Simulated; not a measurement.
## Al₂ZnS₄: a ladder of calculations

Cell of run 1: a computed structure from the Materials Project (it need not be an observed phase), atoms as given.

Space group Fd-3m:1 (No. 227); a = 10.0086 Å.

```csv
site,Wyckoff,site symmetry,x,y,z
Al,16c,.-3m,0.3750,0.3750,0.1250
Zn,8b,-43m,0.2500,0.2500,0.7500
S,32e,.3m,0.3844,0.6156,0.1156
```

One atom of each set is listed; the run and its k-mesh use a cell of 14 atoms with edges of 7.08, 7.08, 7.08 Å.

All runs are DFT with the program (plane waves and PAW, scalar-relativistic unless spin–orbit coupling is named, Γ-centred meshes, Fermi–Dirac smearing where given) in this cell.

Run 1: PBE, atoms as given; 420 eV, 5×5×5 k-points, smearing 0.02 eV.
Run 2: r2SCAN, atoms as given; 500 eV, 5×5×5 k-points, smearing 0.02 eV.
Run 3: PBE, atoms as given; 300 eV, 5×5×5 k-points, smearing 0.02 eV; this cutoff lies below the one recommended for these PAW files.

| run | Al V_zz (η) | S V_zz (η) |
| --- | --- | --- |
| 1 | -0.20 (0.00) | 3.10 (0.00) |
| 2 | -0.18 (0.00) | 2.86 (0.00) |
| 3 | ? | ? |

V_zz in 10²¹ V/m²; 2 of the 3 sets of like atoms are followed.

(1) Estimate the row of run 3.

Results:

(1) Al: -0.19 (0.00); S: 3.12 (0.00). It lies nearest to run 1, from whose tensors on these sites it differs by 0.02 at most (largest principal value of the difference, on S). Taken one at a time, the functional (r2SCAN with its higher cutoff) moves the tensors on these sites by up to 0.23 (largest principal value of the change, on S), the cutoff by 0.02 (S).

With these PAW files V_zz is typically within 2 to 3 % of all-electron values, but misses above 10 % occur on Al.

Run times: 3 timed runs behind this (inputs of 14 atoms) took 3.9 to 12 s of wall time each, on one thread of AMD EPYC 9R45 (Zen 5). Launch command: `dft run input.yaml --threads 1 --pin off --max-ram 2560MiB --backend cpu --events-out ev --progress --plain --runs-dir out`. The hosts were shared with other jobs. The program was a development build.
